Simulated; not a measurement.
## LiAl₃Si₉N₁₄O₂, one structure, two calculations

Cell: a Materials Project structure (computed, not necessarily an observed phase), atoms as given.

```
CELL_PARAMETERS angstrom
5.71185 0.00000 0.00000
0.01727 7.86512 0.00000
0.03216 3.89453 6.84663
ATOMIC_POSITIONS crystal
Li 0.27676 0.33201 0.33758
Al 0.54426 0.75498 0.16641
Al 0.84360 0.42277 0.49827
Al 0.33897 0.57630 0.90874
Si 0.85014 0.48250 0.08002
Si 0.54373 0.17108 0.08193
Si 0.83842 0.08368 0.42733
Si 0.05320 0.83189 0.25290
Si 0.34053 0.91093 0.51389
Si 0.53963 0.09427 0.74108
Si 0.03892 0.91620 0.83200
Si 0.33248 0.51209 0.57224
Si 0.05241 0.24959 0.92261
N 0.04487 0.99624 0.00422
N 0.79697 0.31553 0.00113
N 0.91331 0.33219 0.32430
N 0.54669 0.01397 0.98775
N 0.54318 0.34575 0.59198
N 0.56349 0.05124 0.34269
N 0.06581 0.94999 0.39196
N 0.28256 0.66819 0.32122
N 0.79887 0.01486 0.67558
N 0.29707 0.99257 0.68481
N 0.41382 0.67043 0.65278
N 0.07467 0.38573 0.67238
N 0.05271 0.66330 0.95510
N 0.29308 0.30915 0.01940
O 0.58070 0.59587 0.05812
O 0.80793 0.69001 0.31493
```

Atom numbers follow the list; atoms alike are taken as one site, whose name carries the number of the first.

First run. Method: Kohn–Sham DFT, PBE, plane waves and PAW, scalar-relativistic, 420 eV cutoff, Γ-centred 4×4×4 k-points, Fermi–Dirac smearing 0.02 eV.

| site | atom | V_zz (10²¹ V/m²) | η |
| --- | --- | --- | --- |
| Al2 | 2 | -3.37 | 1.00 |
| Al4 | 4 | -2.80 | 0.96 |
| Si7 | 7 | 1.11 | 0.93 |
| Si11 | 11 | 1.32 | 0.76 |
| Si12 | 12 | 2.28 | 0.99 |
| N14 | 14 | -5.57 | 0.12 |
| N16 | 16 | 2.70 | 0.74 |
| N17 | 17 | -4.91 | 0.52 |
| N18 | 18 | 2.48 | 0.75 |
| N24 | 24 | -2.64 | 0.96 |
| N25 | 25 | -3.29 | 0.60 |
| N26 | 26 | -3.53 | 0.80 |
| O28 | 28 | -6.31 | 0.71 |
| O29 | 29 | -6.62 | 0.69 |

Second run. The same atoms and settings, except that the functional is r2SCAN and the cutoff is 500 eV.

Problem. Given the first result, estimate the second.

Solution. 

```
site  atom   V_zz     η  change of V_zz
 Al2     2  -3.33  1.00           +0.04
 Al4     4  -2.77  0.95           +0.03
 Si7     7   1.13  0.89           +0.02
Si11    11   1.32  0.79            0.00
Si12    12  -2.29  1.00               –
 N14    14  -5.69  0.12           -0.12
 N16    16   2.76  0.72           +0.06
 N17    17  -4.99  0.53           -0.08
 N18    18   2.48  0.69            0.00
 N24    24   2.58  0.97               –
 N25    25  -3.22  0.64           +0.07
 N26    26  -3.46  0.83           +0.07
 O28    28  -6.25  0.74           +0.06
 O29    29  -6.61  0.70           +0.01
```

The largest change of V_zz along a kept axis is on N14, from -5.57 to -5.69. In per cent, |V_zz| changes by -1 on Al, 0 to +2 on Si, -2 to +2 on N, -1 to 0 on O (all sites that start above 0.5, bar those whose gradient vanishes or changes sign or whose main axis turns by over 40°). On N24, Si12 the largest principal value lies along another axis in the second run, so the two V_zz can't be compared directly. The table leaves out 15 of the 29 sites, with |V_zz| up to 5.25; their tensors move by 0.07 at most along any direction. The statements above cover all sites.

For the first run: With these PAW files V_zz is typically within 2 to 3 % of all-electron values, but misses above 10 % occur on Li.
For the second run: At this cell the principal stresses reach 5 GPa in size with r2SCAN, which can matter for small gradients. With these PAW files V_zz is typically within 2 to 3 % of all-electron values, but misses above 10 % occur on Al, Li.

Time and hardware: of two timed runs behind this (inputs of 29 atoms), the shorter took 1.8 min of wall time and the longer 3.2 min, on one thread of Intel Xeon Platinum 8488C (Sapphire Rapids). Launch command: `dft run input.yaml --threads 1 --pin off --max-ram 2560MiB --backend cpu --events-out ev --progress --plain --runs-dir out`. The hosts were shared, and the program was a development build.
